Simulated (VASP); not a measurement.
Input of a VASP 6.6.1 run:

File INCAR:

```
SYSTEM = LaMnO3
PREC = Accurate
ENCUT = 520
EDIFF = 1E-7
ISMEAR = -1
SIGMA = 0.05
LREAL = .FALSE.
LASPH = .TRUE.
NELM = 100
ALGO = Normal
ISIF = 2
LWAVE = .FALSE.
LCHARG = .FALSE.
ISPIN = 2
MAGMOM = 0 0 4 4 0 0 0 0 0 0
LORBIT = 11
LMAXMIX = 6
GGA = PE
```

File KPOINTS:

```
regular mesh
0
G
  5 5 5
  0 0 0
```

The input POSCAR:

```
LaMnO3
1.0
    2.7504000000      1.5879441804      4.4253333333
   -2.7504000000      1.5879441804      4.4253333333
    0.0000000000     -3.1758883608      4.4253333333
La Mn O
2 2 6
Direct
    0.2500000000      0.2500000000      0.2500000000
    0.7500000000      0.7500000000      0.7500000000
    0.5000000000      0.5000000000      0.5000000000
    0.0000000000      0.0000000000      0.0000000000
    0.3067000000      0.7500000000      0.1933000000
    0.7500000000      0.1933000000      0.3067000000
    0.1933000000      0.3067000000      0.7500000000
    0.6933000000      0.2500000000      0.8067000000
    0.2500000000      0.8067000000      0.6933000000
    0.8067000000      0.6933000000      0.2500000000
```

KPOINTS_OPT

```
path GLB1,BZGX,QFP1Z,LP
20
line-mode
reciprocal
 0.0000000000  0.0000000000  0.0000000000  G
 0.5000000000  0.0000000000  0.0000000000  L

 0.5000000000  0.0000000000  0.0000000000  L
 0.5000000000  0.2525061761 -0.2525061761  B1

 0.7474938239  0.5000000000  0.2525061761  B
 0.5000000000  0.5000000000  0.5000000000  Z

 0.5000000000  0.5000000000  0.5000000000  Z
 0.0000000000  0.0000000000  0.0000000000  G

 0.0000000000  0.0000000000  0.0000000000  G
 0.3762530880  0.0000000000 -0.3762530880  X

 0.6237469120  0.3762530880  0.0000000000  Q
 0.5000000000  0.5000000000  0.0000000000  F

 0.5000000000  0.5000000000  0.0000000000  F
 0.6237469120  0.6237469120  0.2525061761  P1

 0.6237469120  0.6237469120  0.2525061761  P1
 0.5000000000  0.5000000000  0.5000000000  Z

 0.5000000000  0.0000000000  0.0000000000  L
 0.7474938239  0.3762530880  0.3762530880  P
```

Potentials or basis: VASP PAW PBE potentials, release 64 (La, Mn_pv, O).

The run is started by

```console
$ cat potpaw_PBE.64/La/POTCAR potpaw_PBE.64/Mn_pv/POTCAR potpaw_PBE.64/O/POTCAR > POTCAR
$ mpirun -np 1 vasp_std > vasp.out
```

(1) What does it give for the pressure?

(2) Predict the site moments.

(3) Estimate the net moment.

Results:

(1) 7.5 GPa.

(2) La +0.03; Mn +3.46; O +0.06 μB.

(3) 7.65 μB per cell.

Caveat: spin-orbit coupling is left out, which moves the levels of the heavy elements; semilocal functionals often make such compounds metallic where correlation or magnetic order opens a gap, which also shifts bond lengths; only a ferromagnetic start was run, and an antiferromagnetic order may lie lower in energy.

**Experimental background.**

From “Pbnm to R3-c phase transformation in (1-x)LaFeO3.xLaMnO3 solid solution due to modifications in structure, octahedral tilt and valence states of Fe-Mn”, 2020, arxiv:2012.13824, for a powder of LaMnO3 at 300 K: band gap 1.35 eV (optical).

Against the measured gap of LaMnO3, 1.35 eV (optical; 300 K; powder; “Pbnm to R3-c phase transformation in (1-x)LaFeO3.xLaMnO3 solid solution due to modifications in structure, octahedral tilt and valence states of Fe-Mn”, 2020, arxiv:2012.13824), the calculated 0.00 eV is off by -1.35 eV. So large a miss can be the level of theory's own, or it may mean another phase, state or a wrong row. Spin-orbit coupling on La is left out. The value is that of PBE, without temperature or zero-point motion. Semilocal functionals fall short of measured gaps as a rule. The run's magnetic order (collinear spin, ferromagnetic start) needn't be the measured crystal's.

The PBE band structure behind this (10 atoms in its input) took 38 min (wall time) on one MPI rank of Intel Xeon 6975P-C (Granite Rapids). The host was shared, so the time is rough.
